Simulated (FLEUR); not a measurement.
# Pb: equation of state with LDA

The system is Pb.

```
CELL_PARAMETERS angstrom
-1.97966 1.97966 1.97966
1.97966 -1.97966 1.97966
1.97966 1.97966 -1.97966
ATOMIC_POSITIONS crystal
Pb 0.00000 0.00000 0.00000
```

This isn't the form of Pb at room conditions, which is fcc.

- Program: FLEUR MaX-R8.1 (later development tree)
- Task: equation of state
- Functional: LDA
- Potentials or basis: all-electron
- Basis: FLAPW
- Kmax: 4.1 1/bohr
- k mesh: 9 × 9 × 9
- Occupations: fermi-dirac, width 0.05 eV
- Spin: no spin polarisation
- Gmax: 12.7 1/bohr
- Muffin-tin radii: Pb 2.66 bohr
- lmax: Pb 10
- lnonsphr: Pb 10
- Local orbitals a species: Pb 5

* Equilibrium volume: 28.73 Å³/atom (rough: see the caveat)
* Bulk modulus: 55 GPa (rough)

Energy against volume, from the lowest point:
```
volume (Å³/atom)  energy (meV/atom)
          29.172               0.00
          29.792               5.14
          31.034              25.62
          32.275              56.68
          32.896              75.19
```

Caveat: the minimum lies near or beyond the end of the volumes run. Spin-orbit coupling is left out, which matters for the levels of Pb.
